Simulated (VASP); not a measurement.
# BaH2 (Pnma) in VASP: single point with PBE

Aim: the single point of BaH2 with PBE.

Program: VASP 6.6.1. These are calculated values, not measurements. Logs are shortened: lines on timing, memory, paths and dates and some standing lists are left out, and cuts for length are marked.

**1. The structure**

It takes space group Pnma (No. 62, orthorhombic). Conventional cell: a = 6.822 Å, b = 4.158 Å, c = 7.844 Å, α = 90.00°, β = 90.00°, γ = 90.00°. Ba (site symmetry m) is surrounded by 7 H at 2.60 to 2.92 Å. H (site symmetry m) is surrounded by 5 Ba at 2.79 to 3.01 Å and 5 H at 3.08 to 3.17 Å. H (site symmetry m) has 4 Ba at 2.60 to 2.64 Å as nearest neighbours.

The cell comes from a database or a generator and needn't be the stable form of this composition.

**2. Single point, PBE**

File INCAR:

```
SYSTEM = BaH2
ALGO = Fast ; EDIFF = 1E-6
ENCUT = 520 ; GGA = PE
ISIF = 2 ; ISMEAR = 0
LASPH = .True. ; LCHARG = .False.
LREAL = .False. ; LWAVE = .False.
NBANDS = 36 ; NELM = 100
PREC = Accurate ; SIGMA = 0.02
```

File KPOINTS:

```
k-points
0
Gamma
  4 6 4
  0 0 0
```

File POSCAR:

```
BaH2
1.0
    6.8217757116      0.0000000000      0.0000000000
    0.0000000000      4.1579146253      0.0000000000
    0.0000000000      0.0000000000      7.8440616225
Ba H
4 8
Direct
    0.7610033403      0.2500000000      0.3877087820
    0.2389966597      0.7500000000      0.6122912180
    0.2610033403      0.2500000000      0.1122912180
    0.7389966597      0.7500000000      0.8877087820
    0.5281310234      0.2500000000      0.6804136340
    0.4718689766      0.7500000000      0.3195863660
    0.0281310234      0.2500000000      0.8195863660
    0.9718689766      0.7500000000      0.1804136340
    0.3550798052      0.7500000000      0.9284520773
    0.6449201948      0.2500000000      0.0715479227
    0.8550798052      0.7500000000      0.5715479227
    0.1449201948      0.2500000000      0.4284520773
```

Potentials or basis: VASP PAW PBE potentials, release 64 (Ba_sv, H).

Command:

```
$ cat potpaw_PBE.64/Ba_sv/POTCAR potpaw_PBE.64/H/POTCAR > POTCAR
$ mpirun -np 1 vasp_std > vasp.out
```

OUTCAR:

```text
SYSTEM = BaH2
   EDIFF = 1E-6
   ENCUT = 520
   GGA = PE
   ISIF = 2
   ISMEAR = 0
   LASPH = .True.
   LREAL = .False.
   NELM = 100
   PREC = Accurate

 ion  position               nearest neighbor table
   1  0.761  0.250  0.388-  10 2.60  11 2.61  11 2.61  12 2.64   5 2.79   3 4.04   3 4.04   2 4.25
                             2 4.25   4 4.44   4 4.44   4 4.44   4 4.44   2 4.48   2 4.48
   2  0.239  0.750  0.612-   9 2.60  12 2.61  12 2.61  11 2.64   6 2.79   4 4.04   4 4.04   1 4.25
                             1 4.25   3 4.44   3 4.44   3 4.44   3 4.44   1 4.48   1 4.48
   3  0.261  0.250  0.112-  12 2.60   9 2.61   9 2.61  10 2.64   7 2.79   1 4.04   1 4.04   4 4.25
                             4 4.25   2 4.44   2 4.44   2 4.44   2 4.44   4 4.48   4 4.48
   4  0.739  0.750  0.888-  11 2.60  10 2.61  10 2.61   9 2.64   8 2.79   2 4.04   2 4.04   3 4.25
                             3 4.25   1 4.44   1 4.44   1 4.44   1 4.44   3 4.48   3 4.48
   5  0.528  0.250  0.680-   1 2.79
   6  0.472  0.750  0.320-   2 2.79
   7  0.028  0.250  0.820-   3 2.79
   8  0.972  0.750  0.180-   4 2.79
   9  0.355  0.750  0.928-   2 2.60   3 2.61   3 2.61   4 2.64
  10  0.645  0.250  0.072-   1 2.60   4 2.61   4 2.61   3 2.64
  11  0.855  0.750  0.572-   4 2.60   1 2.61   1 2.61   2 2.64
  12  0.145  0.250  0.428-   3 2.60   2 2.61   2 2.61   1 2.64

  LATTYP: Found a simple orthorhombic cell.
 ALAT       =     4.1579146253
 B/A-ratio  =     1.6406723866
 C/A-ratio  =     1.8865374423

  Lattice vectors:

 A1 = (   0.0000000000,  -4.1579146253,   0.0000000000)
 A2 = (   6.8217757116,   0.0000000000,   0.0000000000)
 A3 = (   0.0000000000,   0.0000000000,   7.8440616225)

Analysis of symmetry for initial positions (statically):
=====================================================================
 Subroutine PRICEL returns:
 Original cell was already a primitive cell.

 Routine SETGRP: Setting up the symmetry group for a
 simple orthorhombic supercell.

 Subroutine GETGRP returns: Found  8 space group operations
 (whereof  2 operations were pure point group operations)
 out of a pool of  8 trial point group operations.

The static configuration has the point symmetry S_2 .
 The point group associated with its full space group is D_2h.

Analysis of symmetry for dynamics (positions and initial velocities):
=====================================================================
 Subroutine PRICEL returns:
 Original cell was already a primitive cell.

 Routine SETGRP: Setting up the symmetry group for a
[... 141 lines left out ...]
   EFERMI =   0.00;   METHOD = LEGACY
   ISMEAR =     0;   SIGMA  =   0.02  broadening in eV -4-tet -1-fermi 0-gaus
   EFERMI_NEDOS =   21; number of points for ismear=-14 and -15
   IALGO  =     68    algorithm
   IMIX   =      4    mixing-type and parameters
     AMIX     =   0.40;   BMIX     =  1.00
     AMIX_MAG =   1.60;   BMIX_MAG =  1.00
  volume/ion in A,a.u.               =      18.54       125.12
  Fermi-wavevector in a.u.,A,eV,Ry     =   0.981862  1.855451 13.116745  0.964054
  Thomas-Fermi vector in A             =   2.112901
   LORBIT       =      0    0 simple, 1 ext, 2 COOP (PROOUT), +10 PAW based schemes
   GGA     = PE    functional components
   LHFCALC =     F    Hartree Fock is set to
   AEXX    =    0.0000 exact exchange contribution
   IVDW    =     0    specifies the selected vdW correction
   LEPSILON=     F    determine dielectric tensor
   LRPA    =     F    only Hartree local field effects (RPA)
 non-spin polarized calculation
 RMM-DIIS sequential band-by-band and
 Gauss-broadening in eV      SIGMA  =   0.02
  energy-cutoff  :      520.00
  volume of cell :      222.49
 maximum number of plane-waves:      6022
 NGX is ok and might be reduce to    54
   NGX = 25   NGY = 15   NGZ = 29

 number of electron      48.0000000 magnetization

 Free energy of the ion-electron system (eV)
  ---------------------------------------------------
  ext. energy  EPLUGINS =         0.00000000
  ---------------------------------------------------
  free energy    TOTEN  =       -40.58751472 eV

  energy without entropy =      -40.58751472  energy(sigma->0) =      -40.58751472

 E-fermi :   0.0570     XC(G=0):  -8.3278

 val. band max:       -0.0916892461   @ k =   0.2500   0.0000   0.0000
 cond. band min:       2.7779725924   @ k =   0.5000   0.3333   0.0000
 fundamental gap:      2.8696618385
 Fermi energy:         0.0569988295

 k-point     1 :       0.0000    0.0000    0.0000
  band No.  band energies     occupation
      1     -26.1700      2.00000
      2     -26.0944      2.00000
      3     -26.0871      2.00000
      4     -26.0780      2.00000
      5     -11.8995      2.00000
      6     -11.6856      2.00000
[... 925 lines left out ...]
     35       6.0216      0.00000
     36       6.0216      0.00000

 [... further k-points ...]

------------------------ aborting loop because EDIFF is reached ----------------------------------------

  FORCE on cell =-STRESS in cart. coord.  units (eV):
  Direction    XX          YY          ZZ          XY          YZ          ZX
  --------------------------------------------------------------------------------------
  -------------------------------------------------------------------------------------
  Total        0.5647772      0.5571549      0.5854195      0.0000000      0.0000000      0.0000000
  in kB        4.0669958      4.0121075      4.2156423      0.0000000      0.0000000      0.0000000
  external PRESSURE =       4.0982485 kB  Pullay stress =       0.0000000 kB

 VOLUME and BASIS-vectors are now :
 -----------------------------------------------------------------------------
  energy-cutoff  :      520.00
  volume of cell :      222.49
      direct lattice vectors                 reciprocal lattice vectors
     6.821775712  0.000000000  0.000000000     0.146589399  0.000000000  0.000000000
     0.000000000  4.157914625  0.000000000     0.000000000  0.240505179  0.000000000
     0.000000000  0.000000000  7.844061622     0.000000000  0.000000000  0.127484975

 POSITION                                       TOTAL-FORCE (eV/Angst)
 -----------------------------------------------------------------------------------
      5.19139      1.03948      3.04121        -0.013972      0.000000     -0.007288
      1.63038      3.11844      4.80285         0.013972     -0.000000      0.007288
      1.78051      1.03948      0.88082        -0.013972      0.000000      0.007288
      5.04127      3.11844      6.96324         0.013972      0.000000     -0.007288
      3.60279      1.03948      5.33721         0.001851      0.000000      0.002826
      3.21898      3.11844      2.50686        -0.001851      0.000000     -0.002826
      0.19190      1.03948      6.42889         0.001851      0.000000     -0.002826
      6.62987      3.11844      1.41518        -0.001851      0.000000      0.002826
      2.42227      3.11844      7.28284        -0.000771     -0.000000     -0.001359
      4.39950      1.03948      0.56123         0.000771      0.000000      0.001359
      5.83316      3.11844      4.48326        -0.000771      0.000000      0.001359
      0.98861      1.03948      3.36080         0.000771     -0.000000     -0.001359
 -----------------------------------------------------------------------------------
    total drift:                                0.000000     -0.000000     -0.000000

  FREE ENERGIE OF THE ION-ELECTRON SYSTEM (eV)
  ---------------------------------------------------
  free  energy   TOTEN  =       -40.5875147234 eV

  energy  without entropy=      -40.5875147234  energy(sigma->0) =      -40.58751472
```

stdout:

```text
POSCAR found type information on POSCAR BaH
 POSCAR found :  2 types and      12 ions
 scaLAPACK will be used
 LDA part: xc-table for (Slater+PW92), standard interpolation
 POSCAR, INCAR and KPOINTS ok, starting setup
 FFT: planning ... GRIDC
 FFT: planning ... GRID_SOFT
 FFT: planning ... GRID
 WAVECAR not read
 entering main loop
WARNING in EDDRMM: call to ZHEGV failed, returncode =   6  3     25
WARNING in EDDRMM: call to ZHEGV failed, returncode =   6  3     27
WARNING in EDDRMM: call to ZHEGV failed, returncode =   6  3     19
```

It took 6.8 min on 1 thread of Intel Xeon Platinum 8259CL at 2.50GHz (Skylake/Cascade Lake), shared host; peak memory 0.44 GiB.

What came out:

```
Free energy            : -40.5875 eV
Pressure               : 0.4 GPa
Largest force          : 0.016 eV/Å
Band gap on the k mesh : 2.87 eV, indirect (least direct gap 3.40 eV)
```

Forces in eV/Å, atoms in the order of the input:
```
Ba  -0.014  0.000 -0.007
Ba   0.014  0.000  0.007
Ba  -0.014  0.000  0.007
Ba   0.014  0.000 -0.007
H    0.002  0.000  0.003
H   -0.002  0.000 -0.003
H    0.002  0.000 -0.003
H   -0.002  0.000  0.003
H   -0.001  0.000 -0.001
H    0.001  0.000  0.001
H   -0.001  0.000  0.001
H    0.001  0.000 -0.001
```

Levels at points of the mesh, in eV from the valence-band top:
```csv
k point,band 20,band 21,band 22,band 23,band 24,band 25,band 26,band 27,band 28,band 29
"(0.00, 0.00, 0.00)",-0.99,-0.73,-0.59,-0.24,-0.01,3.56,3.95,4.12,4.43,4.66
"(0.50, 0.00, 0.00)",-1.32,-0.58,-0.58,-0.08,-0.08,3.38,3.38,3.88,3.88,4.45
"(0.00, 0.50, 0.00)",-1.13,-0.86,-0.86,-0.85,-0.85,3.40,3.40,3.69,3.69,4.39
"(0.50, 0.50, 0.00)",-1.16,-0.73,-0.73,-0.73,-0.73,3.23,3.23,3.23,3.23,4.60
"(0.00, 0.00, 0.50)",-1.03,-0.50,-0.50,-0.29,-0.29,3.39,3.39,3.78,3.78,4.89
"(0.50, 0.00, 0.50)",-1.49,-0.67,-0.67,-0.33,-0.33,3.39,3.39,3.48,3.48,5.00
"(0.00, 0.50, 0.50)",-1.25,-1.14,-1.14,-0.51,-0.51,3.57,3.57,4.33,4.33,4.45
"(0.50, 0.50, 0.50)",-1.38,-0.62,-0.62,-0.62,-0.62,3.50,3.50,3.50,3.50,4.88
```

Caveat: spin-orbit coupling is left out, which moves the levels of the heavy elements. A k mesh can miss the band edges.
